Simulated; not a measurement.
# PdPt (R-3m): further runs

One crystal, PdPt, is run at these levels: PBE; tasks: single point.

All numbers are computed with an electronic-structure code; they aren't measurements. Logs are shortened: lines on timing, memory, paths and dates and some standing lists are left out, and cuts for length are marked.

## (1) The structure

It takes space group R-3m (No. 166, trigonal). The conventional cell has a = 2.767 Å, b = 2.767 Å, c = 13.681 Å, α = 90.00°, β = 90.00°, γ = 120.00°. Pt (site symmetry -3m) has 6 Pt at 2.77 Å and 6 Pd at 2.78 Å as nearest neighbours. Pd (site symmetry -3m) has 6 Pd at 2.77 Å and 6 Pt at 2.78 Å as nearest neighbours.

The cell comes from a database or a generator and needn't be the stable form of this composition.

## (2) Single point, PBE, 14.21 Å³/atom (volume scaled by 0.94)

Input file input.yaml:

```yaml
crystal:
  lattice:
    - [1.3551606941, 0.7824023916, 4.4672720346]
    - [-1.3551606941, 0.7824023916, 4.4672720346]
    - [0.0, -1.5648047831, 4.4672720346]
  atoms:
    - { symbol: Pt, position: [0.5, 0.5, 0.5] }
    - { symbol: Pd, position: [0.0, 0.0, 0.0] }
kpoints:
  mp_grid: { grid: [11, 11, 11] }
scf:
  occupations: { method: fermi_dirac, width: 0.05 }
hamiltonian:
  xc: pbe
  pseudopotentials: { kind: all_electron, lapw: { basis_error: 0.0005 } }
output:
  forces: true
  stress: true
  eigenvalues: true
```

Potentials or basis: all-electron LAPW, scalar-relativistic.

Started as:

```
$ dft run input.yaml --threads 1 --pin off --max-ram 3072MiB --backend cpu --events-out ev --progress --plain --runs-dir out
```

The log of the run:

```text
Warning: RAYON_NUM_THREADS=1 ignored (pool sized by the plan → 1); use --threads N
LAPW: plane waves up to 8.969 Å⁻¹, error target 5.0e-4 eV per atom; small_component_spin mean_spin; Pd in spheres of 1.355 Å, 28 of its electrons in bands, Dirac shells []; Pt in spheres of 1.355 Å, 42 of its electrons in bands, Dirac shells [] (how accurate: hamiltonian.pseudopotentials.lapw.basis_error, Limitations)
Engine: dft, aarch64-unknown-linux-gnu
Pseudopotentials: kind: all_electron
Pseudopotential: Pt, LAPW, valence charge 42, lapw/all_electron/scalar/gaussian/Pt, Koelling and Harmon's equation, gaussian nucleus
Pseudopotential: Pd, LAPW, valence charge 28, lapw/all_electron/scalar/gaussian/Pd, Koelling and Harmon's equation, gaussian nucleus
Functional definition: PBE
  parameter kappa = 0.804
  parameter beta = 0.06672455060314922
  exchange = pbe_x(kappa = kappa, mu = beta*pi^2/3)
  correlation = pbe_c(beta = beta)
Crystal: 2 atoms, lattice volume = 28.419 Å³
Basis set: ecut = 306.51816330663667 eV, 337 PW (Γ), FFT grids on a1−a3, a2−a3, a3, exchange–correlation at level 2
Bands: 42, of which v1, the nominal top of the filled ones, is band 35 counted from 1 (34 counted from 0)
Symmetry: 12 space group operations
Space group: R-3m (ITA 166), of the structure as read, at distance tolerance 3.1e-5 Å
k-points: 146 of 1331
Non-local potential: Pt, projectors of the file, none
Non-local potential: Pd, projectors of the file, none
Initial density: superposition of atomic densities (chi_scale 0.1, normalization cell, long waves kept (reshape's long-wave potential 0.00 eV rms))
Initial wavefunctions: plane waves of lowest kinetic energy (no species holds an atomic orbital)
Functional: x = pbe(κ = 0.804, μ = 0.2195149727645171), c = pbe(β = 0.06672455060314922)
iter 1 solved again at ethr=8.22e-3 eV; its pass at ethr=1.00e-1 eV (dr2=5.75e0 eV) is discarded
SCF iter   1: F=—  HF=-638266.110931 eV  |F-HF|=—  |Δ(HF+E_count)|=         —  Δρ=8.66e-2  dr2=5.75e0  ethr=8.22e-3  ⟨swp⟩=2.0  Hψ=37093  notcnv=0
preconditioner: auto → Kerker (q_TF=auto, 3.171 Å⁻¹)  [metal: Δε(μ)=0.004 eV  Ē_g=13.360 eV  σ=0.050 eV  W_gap=0.02  n_scr=16 (ndim 8)  ℏωp=31.2 eV  f_vac=0.004  D(μ)=3.36/eV (n_scr^D=42)]
SCF iter   2: F=—  HF=-638267.380473 eV  |F-HF|=—  |Δ(HF+E_count)|=    1.27e0  Δρ=8.18e-2  dr2=5.47e0  ethr=8.22e-3  ⟨swp⟩=2.6  Hψ=16526  notcnv=0
iter 3 solved again at ethr=4.47e-4 eV; its pass at ethr=7.82e-3 eV (dr2=3.13e-1 eV) is discarded
SCF iter   3: F=—  HF=-638264.120658 eV  |F-HF|=—  |Δ(HF+E_count)|=    3.26e0  Δρ=2.27e-2  dr2=3.13e-1  ethr=4.47e-4  ⟨swp⟩=2.0  Hψ=29668  notcnv=0
SCF iter   4: F=—  HF=-638264.040436 eV  |F-HF|=—  |Δ(HF+E_count)|=   8.02e-2  Δρ=2.70e-2  dr2=7.09e-1  ethr=4.47e-4  ⟨swp⟩=2.4  Hψ=17585  notcnv=0
SCF iter   5: F=—  HF=-638263.972745 eV  |F-HF|=—  |Δ(HF+E_count)|=         —  Δρ=1.54e-2  dr2=2.15e-1  ethr=4.47e-4  ⟨swp⟩=2.0  Hψ=16850  notcnv=0
the basis was enlarged: its passes take 1.4 MiB over the memory plan, 1 of 1 planned eigensolver slots
SCF iter   6: F=—  HF=-638263.946375 eV  |F-HF|=—  |Δ(HF+E_count)|=   2.64e-2  Δρ=7.88e-3  dr2=6.13e-2  ethr=3.07e-4  ⟨swp⟩=2.0  Hψ=17118  notcnv=0
SCF iter   7: F=—  HF=-638263.939912 eV  |F-HF|=—  |Δ(HF+E_count)|=   6.46e-3  Δρ=1.36e-3  dr2=1.35e-3  ethr=8.76e-5  ⟨swp⟩=2.0  Hψ=18020  notcnv=0
SCF iter   8: F=—  HF=-638263.939964 eV  |F-HF|=—  |Δ(HF+E_count)|=   5.23e-5  Δρ=1.33e-3  dr2=1.93e-3  ethr=1.93e-6  ⟨swp⟩=2.0  Hψ=17919  notcnv=0
SCF iter   9: F=—  HF=-638263.939698 eV  |F-HF|=—  |Δ(HF+E_count)|=   2.66e-4  Δρ=3.19e-4  dr2=7.35e-5  ethr=1.93e-6  ⟨swp⟩=2.0  Hψ=17919  notcnv=0
SCF iter  10: F=—  HF=-638263.939697 eV  |F-HF|=—  |Δ(HF+E_count)|=   1.34e-6  Δρ=1.61e-4  dr2=2.60e-5  ethr=1.05e-7  ⟨swp⟩=2.0  Hψ=17919  notcnv=0
SCF iter  11: F=—  HF=-638263.939694 eV  |F-HF|=—  |Δ(HF+E_count)|=   2.85e-6  Δρ=4.31e-5  dr2=5.96e-7  ethr=3.72e-8  ⟨swp⟩=2.0  Hψ=17919  notcnv=0
SCF iter  12: F=—  HF=-638263.939694 eV  |F-HF|=—  |Δ(HF+E_count)|=   4.70e-8  Δρ=1.81e-5  dr2=1.27e-7  ethr=8.51e-10  ⟨swp⟩=2.0  Hψ=17918  notcnv=0
SCF iter  13: F=-638263.939694 eV  HF=-638263.939694 eV  |F-HF|=3.22e-8  |Δ(HF+E_count)|=   3.40e-8  Δρ=5.80e-6  dr2=1.58e-8  ethr=1.81e-10  ⟨swp⟩=2.0  Hψ=17918  notcnv=0
SCF 1 converged in 13 iterations: F = -638263.939694 eV  dr2 = 1.58e-8
SCF converged after 13 iterations
Free energy (F): -638263.939694 eV
Harris-Foulkes:  -638263.939694 eV  (|F-HF|=3.22e-8)
Internal energy: -638263.907374 eV  (E = F + TS)
E sigma→0 (E₀):  -638263.923534 eV
Entropy (-TS):   -0.032320 eV (-16.160 meV/atom)
Fermi energy:    26.787294 eV
--- Per-component energies (eV) ---
  E_band       = -6389.931081
  E_kinetic    = 712196.346219
  E_xc         = -13618.457629
  E_electrostatic = -1336841.795964  (all electrons and nuclei)
  E_smearing   = -0.032320  (= −TS)
  E_closure    = 0.000000  (closes the sum)
  E_atoms      = -638254.179915  (free atoms, spherical and without spin; not in F)
  Σ components = -638263.939694   (vs F -638263.939694, Δ=0.00e0)
  Basis errors (estimates in eV, not in F): energy 1.0e-4 per atom: plane waves 8.0e-5 (4.1e-5 summed), levels above the bands 1.0e-138, relativity 3.1e-8, radial functions 2.2e-5, core shells 2.1e-7; eigenvalues (radial functions only) 5.4e-7; not estimated: angular momenta, meshes, grids; target (lapw.basis_error) 5.0e-4; muffin-tin radii Pd 1.355 Å, Pt 1.355 Å
--- Forces (eV/Å), atoms counted from 1 ---
  atom   1  Pt     0.00000000     0.00000000    -0.00000000
  atom   2  Pd     0.00000000     0.00000000    -0.00000000
  max |Σ_I F_I| component: 1.05e-29 eV/Å
--- Stress (GPa, compression-positive) ---
       22.191533      -0.000000      -0.000000
       -0.000000      22.191533      -0.000000
       -0.000000      -0.000000      19.453146
  P = ⅓ Tr σ = 21.2787 GPa (212.787 kbar)
--- Band table (eV; the first three rows and the last of 146) ---
  k-point 0: bands = ["-297.7548", "-297.7532", "-297.7532", "-297.7226", "-297.7226", "-276.5063", "-276.5063", "-276.4870", "-276.4548", "-276.4548", "-71.7269", "-57.5780", "-40.2586", "-40.2468", "-40.2093", "-40.2093", "-40.2092", "-40.1966", "-40.1966", "-25.9290", "-25.7504", "-25.7504", "-23.3545", "-23.0875", "-23.0875", "17.3489", "20.2383", "22.9604", "22.9604", "23.2349", "23.5061", "23.5061", "25.2897", "25.2897", "26.8234", "26.8234", "26.8534", "33.7675", "41.7826", "42.8100", "47.2526", "47.2526"]
  k-point 1: bands = ["-297.7548", "-297.7532", "-297.7532", "-297.7226", "-297.7226", "-276.5063", "-276.5063", "-276.4870", "-276.4548", "-276.4548", "-71.7244", "-57.5745", "-40.2584", "-40.2472", "-40.2094", "-40.2093", "-40.2091", "-40.1967", "-40.1966", "-25.9224", "-25.7878", "-25.7595", "-23.3528", "-23.1176", "-23.0948", "17.6694", "20.4726", "22.7727", "23.1730", "23.2878", "23.4035", "23.6460", "25.1245", "25.2476", "25.3269", "26.7249", "28.6796", "33.7754", "42.2618", "43.1660", "46.1433", "46.5686"]
  k-point 2: bands = ["-297.7548", "-297.7532", "-297.7532", "-297.7226", "-297.7226", "-276.5063", "-276.5063", "-276.4870", "-276.4548", "-276.4548", "-71.7178", "-57.5649", "-40.2578", "-40.2481", "-40.2097", "-40.2093", "-40.2088", "-40.1968", "-40.1964", "-25.9046", "-25.8876", "-25.7838", "-23.3483", "-23.1979", "-23.1145", "18.5527", "21.0667", "22.3705", "22.8561", "23.6902", "23.7084", "24.0443", "24.0504", "24.7885", "25.4936", "26.4694", "30.4757", "34.0425", "42.1741", "44.0059", "44.5933", "44.9728"]
  k-point 145: bands = ["-297.7548", "-297.7532", "-297.7532", "-297.7226", "-297.7226", "-276.5063", "-276.5063", "-276.4870", "-276.4548", "-276.4548", "-71.7244", "-57.5746", "-40.2584", "-40.2472", "-40.2094", "-40.2093", "-40.2091", "-40.1967", "-40.1966", "-25.9014", "-25.7882", "-25.7592", "-23.3794", "-23.1174", "-23.0954", "18.7426", "20.9273", "22.5447", "22.7480", "23.3508", "23.5030", "23.8751", "24.0985", "25.0510", "25.2507", "25.8745", "26.2265", "40.6516", "41.6048", "43.4808", "45.0960", "48.0770"]
```

Wall time 2.5 min (1 thread of Arm Neoverse N1, shared host); peak memory 0.81 GiB.

What came out:

```
Free energy            : -638263.9397 eV
Pressure               : 21.3 GPa
Band gap on the k mesh : none (metal or under the smearing width)
```

## (3) Single point, PBE, 14.51 Å³/atom (volume scaled by 0.96)

input.yaml: that of step 2 with these lines changed.

```diff
@@ -2,5 +2,5 @@
   lattice:
-    - [1.3551606941, 0.7824023916, 4.4672720346]
-    - [-1.3551606941, 0.7824023916, 4.4672720346]
-    - [0.0, -1.5648047831, 4.4672720346]
+    - [1.3647043937, 0.7879124491, 4.4987327334]
+    - [-1.3647043937, 0.7879124491, 4.4987327334]
+    - [0.0, -1.5758248982, 4.4987327334]
   atoms:
```

Potentials or basis: all-electron LAPW, scalar-relativistic.

Started as:

```
$ dft run input.yaml --threads 1 --pin off --max-ram 3072MiB --backend cpu --events-out ev --progress --plain --runs-dir out
```

It took 2.5 min on 1 thread of Arm Neoverse N1, shared host; peak memory 0.81 GiB.

The run converged. Its results:

| Item | Value |
| --- | --- |
| Free energy | -638264.0077 eV |
| Pressure | 14.9 GPa |
| Band gap on the k mesh | none (metal or under the smearing width) |

## (4) Single point, PBE, 14.81 Å³/atom (volume scaled by 0.98)

input.yaml: that of step 3 with these lines changed.

```diff
@@ -2,5 +2,5 @@
   lattice:
-    - [1.3647043937, 0.7879124491, 4.4987327334]
-    - [-1.3647043937, 0.7879124491, 4.4987327334]
-    - [0.0, -1.5758248982, 4.4987327334]
+    - [1.3741164456, 0.7933464998, 4.5297594568]
+    - [-1.3741164456, 0.7933464998, 4.5297594568]
+    - [0.0, -1.5866929995, 4.5297594568]
   atoms:
```

Started as:

```
$ dft run input.yaml --threads 1 --pin off --max-ram 3072MiB --backend cpu --events-out ev --progress --plain --runs-dir out
```

Run time: 2.7 min. Hardware: 1 thread of Arm Neoverse N1, shared host; peak memory 0.81 GiB.

It converged, with:

```yaml
Free_energy: -638264.0530 eV
Pressure: 9.2 GPa
Band_gap_on_the_k_mesh: none (metal or under the smearing width)
```

## (5) Single point, PBE, 15.12 Å³/atom

input.yaml: that of step 4 with these lines changed.

```diff
@@ -2,5 +2,5 @@
   lattice:
-    - [1.3741164456, 0.7933464998, 4.5297594568]
-    - [-1.3741164456, 0.7933464998, 4.5297594568]
-    - [0.0, -1.5866929995, 4.5297594568]
+    - [1.3834012978, 0.7987071117, 4.5603668681]
+    - [-1.3834012978, 0.7987071117, 4.5603668681]
+    - [0.0, -1.5974142234, 4.5603668681]
   atoms:
```

Started as:

```
$ dft run input.yaml --threads 1 --pin off --max-ram 3072MiB --backend cpu --events-out ev --progress --plain --runs-dir out
```

Run time: 2.5 min. Hardware: 1 thread of Arm Neoverse N1, shared host; peak memory 0.81 GiB.

Results (log left out):

| Property | Result |
| --- | --- |
| Free energy | -638264.0782 eV |
| Pressure | 4.3 GPa |
| Band gap on the k mesh | none (metal or under the smearing width) |

## (6) Single point, PBE, 15.42 Å³/atom (volume scaled by 1.02)

input.yaml: that of step 5 with these lines changed.

```diff
@@ -2,5 +2,5 @@
   lattice:
-    - [1.3834012978, 0.7987071117, 4.5603668681]
-    - [-1.3834012978, 0.7987071117, 4.5603668681]
-    - [0.0, -1.5974142234, 4.5603668681]
+    - [1.3925631628, 0.8039967169, 4.5905688534]
+    - [-1.3925631628, 0.8039967169, 4.5905688534]
+    - [0.0, -1.6079934338, 4.5905688534]
   atoms:
```

Potentials or basis: all-electron LAPW, scalar-relativistic.

Started as:

```
$ dft run input.yaml --threads 1 --pin off --max-ram 3072MiB --backend cpu --events-out ev --progress --plain --runs-dir out
```

Wall time 2.5 min (1 thread of Arm Neoverse N1, shared host); peak memory 0.79 GiB.

The run converged. Its results:

- Free energy: -638264.0860 eV
- Pressure: -0.1 GPa
- Band gap on the k mesh: none (metal or under the smearing width)

## (7) Single point, PBE, 15.72 Å³/atom (volume scaled by 1.04)

input.yaml: that of step 6 with these lines changed.

```diff
@@ -2,5 +2,5 @@
   lattice:
-    - [1.3925631628, 0.8039967169, 4.5905688534]
-    - [-1.3925631628, 0.8039967169, 4.5905688534]
-    - [0.0, -1.6079934338, 4.5905688534]
+    - [1.4016060341, 0.8092176211, 4.6203785773]
+    - [-1.4016060341, 0.8092176211, 4.6203785773]
+    - [0.0, -1.6184352422, 4.6203785773]
   atoms:
```

Started as:

```
$ dft run input.yaml --threads 1 --pin off --max-ram 3072MiB --backend cpu --events-out ev --progress --plain --runs-dir out
```

Run time: 2.4 min. Hardware: 1 thread of Arm Neoverse N1, shared host; peak memory 0.75 GiB.

The run converged. Its results:

| Property | Result |
| --- | --- |
| Free energy | -638264.0784 eV |
| Pressure | -3.9 GPa |
| Band gap on the k mesh | none (metal or under the smearing width) |

## (8) Single point, PBE, 16.02 Å³/atom (volume scaled by 1.06)

input.yaml: that of step 7 with these lines changed.

```diff
@@ -2,5 +2,5 @@
   lattice:
-    - [1.4016060341, 0.8092176211, 4.6203785773]
-    - [-1.4016060341, 0.8092176211, 4.6203785773]
-    - [0.0, -1.6184352422, 4.6203785773]
+    - [1.4105337018, 0.8143720124, 4.6498085337]
+    - [-1.4105337018, 0.8143720124, 4.6498085337]
+    - [0.0, -1.6287440249, 4.6498085337]
   atoms:
```

Started as:

```
$ dft run input.yaml --threads 1 --pin off --max-ram 3072MiB --backend cpu --events-out ev --progress --plain --runs-dir out
```

It took 2.4 min on 1 thread of Arm Neoverse N1, shared host; peak memory 0.75 GiB.

Results (log left out):

* Free energy: -638264.0573 eV
* Pressure: -7.3 GPa
* Band gap on the k mesh: none (metal or under the smearing width)

## (9) The reference run

An earlier run on the cell as given: functional PBE; potentials or basis all-electron LAPW, scalar-relativistic; cutoff 272 eV (chosen from the basis error); basis error allowed 0.001 eV/atom; k mesh 11 × 11 × 11; occupations fermi-dirac, width 0.05 eV; no spin polarisation.

* Pressure: 4.3 GPa
* Band gap on the k mesh: none (metal or under the smearing width)
